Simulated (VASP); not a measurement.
Here is a VASP 6.6.1 calculation.

run.py

```python
from ase.calculators.vasp import Vasp
from ase.dft.dos import DOS
from ase.io import read

atoms = read('POSCAR')
calc = Vasp(
    directory='calc',
    xc='rpbe',
    pp='PBE',
    setups='minimal',
    prec='Accurate',
    encut=500,
    ediff=1e-06,
    ismear=0,
    sigma=0.05,
    lreal=False,
    lasph=True,
    nelm=60,
    algo='Fast',
    isif=2,
    lwave=False,
    lcharg=False,
    lorbit=11,
    kpts=[9, 9, 9],
    gamma=True,
)
atoms.calc = calc

print('energy (eV):', atoms.get_potential_energy())
print('free energy (eV):', atoms.get_potential_energy(force_consistent=True))
print('forces (eV/A):')
print(atoms.get_forces())
print('stress (eV/A^3, Voigt):', atoms.get_stress())
print('Fermi level (eV):', calc.get_fermi_level())
dos = DOS(calc, width=0.1, window=(-10, 10), npts=301)
print('E - E_F (eV), DOS (1/eV)')
for e, g in zip(dos.get_energies(), dos.get_dos()):
    print(f'{e:8.3f} {g:10.4f}')
```

The input POSCAR:

```
BeS
1.0
    0.0000000000      2.4250000000      2.4250000000
    2.4250000000      0.0000000000      2.4250000000
    2.4250000000      2.4250000000      0.0000000000
S Be
1 1
Direct
    0.7549210000      0.7521170000      0.7246920000
    0.0273160000     -0.0169840000      0.0085420000
```

Potentials or basis: VASP PAW PBE potentials, release 64 (S, Be).

Launch:

```bash
$ python run.py
```

Predict the band gap on the k mesh.

2.85 eV, indirect (least direct gap 5.21 eV).

Predict the pressure.

4.9 GPa.

Stress tensor (GPa, compression positive):
```
 5.11  0.33 -3.66
 0.33  4.35 -0.87
-3.66 -0.87  5.17
```

Caveat: the PAW data sets were made with another functional, which shifts forces and pressure a little; an odd mesh through Γ misses points on the zone boundary, where band edges often lie.

Time and hardware: the VASP run behind this (2 atoms in its input) took 56 s of wall time on one MPI rank of Intel Xeon Platinum 8559C (Emerald Rapids). The host was shared with other jobs.
